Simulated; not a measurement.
Co₂Ge: a prediction, then the measurements

Method: DFT PBE, scalar-relativistic, plane waves, PAW.

Cutoff 420 eV; k points 12×12×8 on the computed 6-atom cell (Γ-centred); Gaussian smearing, width 0.10 eV; no spin polarisation.

Relaxed structure, symmetry kept:

```
Co Ge
1.0
     3.99926    0.00000    0.00000
    -1.99963    3.46347    0.00000
     0.00000    0.00000    5.00799
Co Ge
4 2
Direct
  0.66667 0.33333 0.25000
  0.00000 0.00000 0.50000
  0.00000 0.00000 0.00000
  0.33333 0.66667 0.75000
  0.33333 0.66667 0.25000
  0.66667 0.33333 0.75000
```

```json
{
  "Space group": "P6_3/mmc (No. 194)",
  "Volume per atom": "11.56 Å³",
  "Formation energy from the elements' standard states (uncorrected)": "-0.075 eV/atom",
  "Kohn–Sham band gap": "none (metal)",
  "Density of states at the Fermi level": "5.77 states/eV per cell",
  "Löwdin character within 0.5 eV of the Fermi level": "Co 3d 92 %",
  "Bader charges (e)": "Co (2 in the cell) -0.18, Co (2 in the cell) 0.05, Ge (2 in the cell) 0.14"
}
```

Spin polarisation was left out, and a magnetic state may lie lower.

A ferromagnetic start lost its moments in a first run, so spin was left out; other magnetic orders weren't tried.

**The experiment to reproduce.**

From “Structure and Magnetism of Co2Ge Nanoparticles”, 2019, pmc:6836187, for a bulk crystal of Co2Ge: lattice constant a 3.914 Å; lattice constant c 5.004 Å.

Measured lattice constant a of Co2Ge: 3.914 Å (quoted in the paper above). This calculation gives 3.999 Å (+2.2 %). A measured lattice constant c of Co2Ge is 5.004 Å (quoted in the paper above); the calculated 5.008 Å misses it by +0.1 %. The calculation is for 0 K without zero-point motion. The calculated magnetic order may not be the real one, and cell, gap and energy hang on it, so these differences aren't the functional's alone.

Cost: 1 run of about 2.7 core-minutes, on Intel Xeon Platinum 8259CL (Skylake/Cascade Lake) (shared hosts).